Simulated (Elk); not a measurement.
**Deep levels in TlPd$_{3}$**

```
CELL_PARAMETERS angstrom
-2.07300 2.07300 3.74850
2.07300 -2.07300 3.74850
2.07300 2.07300 -3.74850
ATOMIC_POSITIONS crystal
Tl 0.00000 0.00000 0.00000
Pd 0.75000 0.25000 0.50000
Pd 0.25000 0.75000 0.50000
Pd 0.50000 0.50000 0.00000
```

Atom numbers follow the list: Tl1, Pd2, Pd3, Pd4.

The geometry is COD entry 1522856, unchecked; take it as a test cell.

Spin polarisation is left out, and whether a magnetic state lies lower isn't shown here.

Computed with DFT, PBE, all-electron APW+lo, Dirac cores, scalar-relativistic bands (Elk 11.2.3 with local patches).

The runs use a Γ-centred 11×11×11 k mesh, Fermi–Dirac smearing of 0.0544 eV, R·Kmax = 8 on the mean sphere radius, lmax = 10, no spin polarisation; no run of a second program bears this one out, and levels, gaps and moments can depend on Elk's basis and start.

Levels are Kohn–Sham eigenvalues in eV below the Fermi level. Cores are solved by the Dirac equation on point nuclei, without Breit or QED terms; the bands are scalar-relativistic. These are initial-state values: measured binding energies are usually larger (except deep s levels of the heaviest atoms), while splittings and shifts carry over better.

Pd2 (sphere radius 2.34 bohr, 44.43 e inside): 1s 24152.0, 2s 3524.6, 2p1/2 3269.2, 2p3/2 3109.7, 3s 634.59, 3p1/2 533.78, 3p3/2 505.99, 3d3/2 327.56, 3d5/2 322.02
Pd4 (sphere radius 2.34 bohr, 44.43 e inside): 1s 24151.8, 2s 3524.4, 2p1/2 3269.0, 2p3/2 3109.5, 3s 634.39, 3p1/2 533.58, 3p3/2 505.79, 3d3/2 327.36, 3d5/2 321.82

**Question.** List the core levels of Tl1.

**Answer.** 1s 85487.9, 2s 15204.8, 2p1/2 14592.5, 2p3/2 12526.4, 3s 3625.9, 3p1/2 3350.4, 3p3/2 2891.0, 3d3/2 2437.6, 3d5/2 2339.5, 4s 806.21, 4p1/2 687.58, 4p3/2 575.89, 4d3/2 382.63, 4d5/2 361.79, 4f5/2 112.32, 4f7/2 107.72, 5s 126.49.

**Question.** What are the spin–orbit splittings of the core shells of Pd2?

**Answer.** 2p 159.5 eV, 3p 27.8 eV, 3d 5.5 eV.

The Elk run behind this (4 atoms in its input) took 6.8 min on one thread (processor not recorded).
